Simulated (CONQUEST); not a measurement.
# Cu3Sn (Fm-3m) in CONQUEST: density of states with PBEint

Aim: the density of states of Cu3Sn with PBEint.

All numbers are computed with CONQUEST 1.3; they aren't measurements. Logs are shortened: lines on timing, memory, paths and dates and some standing lists are left out, and cuts for length are marked.

## (1) The undisturbed crystal

Symmetry: Fm-3m, No. 225, cubic system. Conventional cell: a = 6.166 Å, b = 6.166 Å, c = 6.166 Å, α = 90.00°, β = 90.00°, γ = 90.00°. Around Sn (site symmetry m-3m) lie 8 Cu at 2.67 Å. Cu (site symmetry -43m) is surrounded by 4 Sn at 2.67 Å and 4 Cu at 2.67 Å. Cu (site symmetry m-3m) is surrounded by 8 Cu at 2.67 Å.

The cell comes from a database or a generator and needn't be the stable form of this composition.

## (2) Density of states, PBEint (atoms moved at random, drawn with an rms of 0.05 Å)

Conquest_input reads:

```
IO.Title Cu3Sn
IO.Coordinates coords.dat
IO.FractionalAtomicCoords T
IO.Iprint 2
IO.Iprint_init 1
General.NumberOfSpecies 2
General.PseudopotentialType hamann
General.FunctionalType -60062
General.DifferentFunctional T
AtomMove.TypeOfRun static
AtomMove.FullStress T
Grid.GridCutoff 150
DM.SolutionMethod diagon
Diag.MPMesh T
Diag.GammaCentred T
Diag.MPMeshX 4
Diag.MPMeshY 4
Diag.MPMeshZ 3
Diag.kT 0.00367493
minE.SCTolerance 1e-6
Diag.SmearingType 1
Diag.MPOrder 2
SC.MaxIters 100
IO.AtomChargeOutput T
IO.writeDOS T
IO.write_proj_DOS T
IO.DumpChargeDensity T
IO.DumpESPot T
%block ChemicalSpeciesLabel
1 118.710 Sn
2 63.550 Cu
%endblock
```

coords.dat reads:

```
    8.2393112896     0.0000000000     0.0000000000
    0.0000000000     8.2393112896     0.0000000000
    0.0000000000     0.0000000000    11.6521457707
8
  0.0088180000   0.0097200000   0.9949170000 1 T T T
  0.5088180000   0.5097200000   0.4949170000 1 T T T
  0.0020380000   0.5140630000   0.7499150000 2 T T T
  0.5020380000   0.0140630000   0.2499150000 2 T T T
  0.4946000000   0.0018250000   0.7559080000 2 T T T
  0.9946000000   0.5018250000   0.2559080000 2 T T T
  0.4914415000   0.5036675000   0.9941705000 2 T T T
  0.9914415000   0.0036675000   0.4941705000 2 T T T
```

Conquest_input (lines added for PostProcessCQ) reads:

```
Process.Job pdos
Process.min_DOS_E -0.7490
Process.max_DOS_E 0.2510
Process.sigma_DOS 0.003
Process.n_DOS 301
Process.pDOS_l_resolved T
```

Potentials or basis: PseudoDojo NC PBEsol, DZP, grid cutoff 150 Ha.

Launch:

```sh
Conquest
PostProcessCQ   # after the lines are added to Conquest_input
```

Standard output:

```text
Simulation cell dimensions:     8.2393 a0 x     8.2393 a0 x    11.6521 a0

      Atomic coordinates (a0)
         Atom         X         Y         Z  Species
            1    0.0727    0.0801   11.5929        1
            2    4.1923    4.1997    5.7668        1
            3    0.0168    4.2355    8.7381        2
            4    4.1364    0.1159    2.9120        2
            5    4.0752    0.0150    8.8080        2
            6    8.1948    4.1347    2.9819        2
            7    4.0491    4.1499   11.5842        2
            8    8.1688    0.0302    5.7581        2

         Monkhorst-Pack mesh:   4 x   4 x   3 gamma-centred
        This calculation includes non-local pseudopotentials,
         with a maximum core radius of      7.49378415

    Job title: Cu3Sn
    Job to be run: static calculation

    Ground state search:
      Support functions represented with PAO basis
      1:1 PAO to SF mapping
      Non-spin-polarised electrons
      Solving for the K matrix using diagonalisation
      Using order  2 Methfessel-Paxton smearing

    Integration grid size:     48 x   48 x   72

    Integration grid spacing:  0.172 a0 x 0.172 a0 x 0.162 a0

    Number of species:  2
    --------------------------------------------------------
    |   #  mass (au)  Charge (e)  SF Rad (a0)  NSF  Label  |
    --------------------------------------------------------
    |   1    118.710      14.000        7.724   18  Sn     |
    |   2     63.550      19.000        7.209   19  Cu     |
    --------------------------------------------------------
          SCF tolerance:                 0.00000100
          SCF iterations:               100

    LibXC version:  6. 2. 2
    Using the GGA functional PBE for hybrid interfaces
    Using the GGA functional PBE for hybrid interfaces

           radial cut-off to be used is taken to be max PAO cut-off radius for this species:    7.493784

           greatest ang. mom. for making density from PAOs:  2

           radial cut-off to be used is taken to be max PAO cut-off radius for this species:    7.031809

           greatest ang. mom. for making density from PAOs:  2
    Minimum blocs/proc is     2592. Maximum blocs/proc is     2592
    set_atom_dens: In set_atomic_density, electrons :     142.000000000000
 matrix_size & matrix_size_padH =          150         150

    Screened ion int: energy:   -1100.897829761589 Ha

    new_SC_potl: Starting.  Tolerance:  0.10000E-05

    PulayMixSC: Starting Pulay mixing, A_up =  0.500 A_dn =  0.500
    PulayMixSC: Spin non-polarised calculation.
          Harris-Foulkes Energy            :     -1294.113724082621957 Ha
          GroundState Energy (kT --> 0)    :     -1294.113678063580892 Ha
          Free Energy (E-TS)               :     -1294.113662723900461 Ha
          DFT Total Energy                 :     -1293.270173356187115 Ha
          Total number of electrons        :       142.000000000002473
    PulayMixSC: Pulay iteration     1 residual:              0.35150E-02
          Harris-Foulkes Energy            :     -1294.015260301825492 Ha
          GroundState Energy (kT --> 0)    :     -1294.015278798234249 Ha
          Free Energy (E-TS)               :     -1294.015284963704062 Ha
          DFT Total Energy                 :     -1293.638786012479159 Ha
          Total number of electrons        :       142.000060899435113
    PulayMixSC: Pulay iteration     2 residual:              0.21747E-02
          Harris-Foulkes Energy            :     -1293.883478522145879 Ha
          GroundState Energy (kT --> 0)    :     -1293.883418689731798 Ha
          Free Energy (E-TS)               :     -1293.883398745593695 Ha
          DFT Total Energy                 :     -1293.879674781665472 Ha
          Total number of electrons        :       142.000080177868227
    PulayMixSC: Pulay iteration     3 residual:              0.26847E-03
          Harris-Foulkes Energy            :     -1293.882204172168713 Ha
          GroundState Energy (kT --> 0)    :     -1293.882181181390479 Ha
          Free Energy (E-TS)               :     -1293.882173517797810 Ha
          DFT Total Energy                 :     -1293.882044099251971 Ha
          Total number of electrons        :       142.000103893837803
    PulayMixSC: Pulay iteration     4 residual:              0.61523E-04
          Harris-Foulkes Energy            :     -1293.882196551613333 Ha
          GroundState Energy (kT --> 0)    :     -1293.882163192480675 Ha
          Free Energy (E-TS)               :     -1293.882152072769713 Ha
          DFT Total Energy                 :     -1293.882024640274494 Ha
          Total number of electrons        :       142.000117172382943
    PulayMixSC: Pulay iteration     5 residual:              0.43791E-04
          Harris-Foulkes Energy            :     -1293.882162834857127 Ha
          GroundState Energy (kT --> 0)    :     -1293.882131327137131 Ha
          Free Energy (E-TS)               :     -1293.882120824564026 Ha
          DFT Total Energy                 :     -1293.882137239888607 Ha
          Total number of electrons        :       142.000120509449403
    PulayMixSC: Pulay iteration     6 residual:              0.18385E-04
          Harris-Foulkes Energy            :     -1293.882152213485824 Ha
          GroundState Energy (kT --> 0)    :     -1293.882123923824111 Ha
          Free Energy (E-TS)               :     -1293.882114493937024 Ha
          DFT Total Energy                 :     -1293.882150324862323 Ha
          Total number of electrons        :       142.000119907927342
    PulayMixSC: Pulay iteration     7 residual:              0.47646E-05
          Harris-Foulkes Energy            :     -1293.882152235786862 Ha
          GroundState Energy (kT --> 0)    :     -1293.882123131169010 Ha
          Free Energy (E-TS)               :     -1293.882113429629726 Ha
          DFT Total Energy                 :     -1293.882152210048616 Ha
          Total number of electrons        :       142.000121250471807
    PulayMixSC: Pulay iteration     8 residual:              0.57447E-06
    PulayMixSC: Reached SCF tolerance of  0.57447E-06 after      8 iterations
      | Number of electrons      =       142.000121
      |* band energy as 2Tr[K.H] =      -191.314927002241404 Ha
      |  screened ion-ion energy =     -1100.897829761588810 Ha
      |  Ha correction           =        11.709620481230647 Ha
      |  XC correction           =       -13.379033437563825 Ha
      | GS Energy with kT -> 0   =     -1293.882123131169010 Ha
      | Free Energy as E-TS      =     -1293.882113429629726 Ha
      |* Harris-Foulkes energy   =     -1293.882152235786862 Ha
      |* DFT total energy        =     -1293.882152210048616 Ha
      |  estimated accuracy      =        -0.000000025738245 Ha
    get_E_and_F: Change in energy during last step of electronic optimisation: -0.22301E-07

    BIBLIOGRAPHY: Please consider citing the following references in the conquest.bib file

    CONQUEST:         Bowler2002pt, Miyazaki2004, Nakata2020
    Basis:            Bowler2019
    DM:               Bowler:2006xr
    Pseudopotentials: Hamann2013, Bowler2019
    XC references from LibXC:

    Warnings written to file Conquest_warnings; please check
```

Wall time 92 s (1 thread of Intel Xeon Platinum 8488C (Sapphire Rapids), shared host); peak memory 1.6 GiB.

Results:

- Free energy: -35208.3259 eV
- Band gap on the k mesh: none (metal or under the smearing width)
- Mulliken charges: Sn +0.83; Cu -0.40, -0.03 e

States per cell in windows of 1 eV (zero at the Fermi level; states under -8 eV left out):
| from (eV) | total | Cu_d | Cu_p | Sn_p | Cu_s | Sn_d | Sn_s |
| --- | --- | --- | --- | --- | --- | --- | --- |
| -8.0 | 0.25 | 0.03 | 0.05 | 0.07 | 0.08 | 0.00 | 0.01 |
| -7.0 | 2.49 | 0.63 | 0.48 | 0.51 | 0.72 | 0.04 | 0.10 |
| -6.0 | 3.60 | 1.64 | 0.63 | 0.55 | 0.58 | 0.12 | 0.08 |
| -5.0 | 16.25 | 14.14 | 0.81 | 0.73 | 0.34 | 0.22 | 0.00 |
| -4.0 | 22.05 | 20.79 | 0.75 | 0.23 | 0.06 | 0.18 | 0.04 |
| -3.0 | 19.89 | 18.71 | 0.52 | 0.33 | 0.19 | 0.08 | 0.07 |
| -2.0 | 3.62 | 1.80 | 0.72 | 0.61 | 0.26 | 0.11 | 0.12 |
| -1.0 | 1.89 | 0.58 | 0.49 | 0.52 | 0.14 | 0.07 | 0.09 |
| 0.0 | 2.25 | 0.46 | 0.52 | 0.60 | 0.36 | 0.18 | 0.12 |
| 1.0 | 2.81 | 0.42 | 0.56 | 0.28 | 0.92 | 0.44 | 0.20 |
| 2.0 | 2.73 | 0.30 | 0.91 | 0.42 | 0.56 | 0.46 | 0.08 |
| 3.0 | 2.06 | 0.23 | 0.69 | 0.33 | 0.44 | 0.35 | 0.02 |
| 4.0 | 4.60 | 0.57 | 1.42 | 0.72 | 1.13 | 0.74 | 0.03 |
| 5.0 | 3.28 | 0.41 | 1.43 | 0.52 | 0.37 | 0.55 | 0.00 |
| 6.0 | 1.35 | 0.21 | 0.48 | 0.24 | 0.24 | 0.19 | 0.01 |
| 7.0 | 3.60 | 0.63 | 1.74 | 0.41 | 0.34 | 0.50 | 0.01 |

Caveat: the k mesh is coarse (spacing up to 0.36 Å⁻¹), so the values aren't converged; Mulliken charges move with the basis; the basis of atomic orbitals isn't converged, which shifts pressures, moduli and gaps.
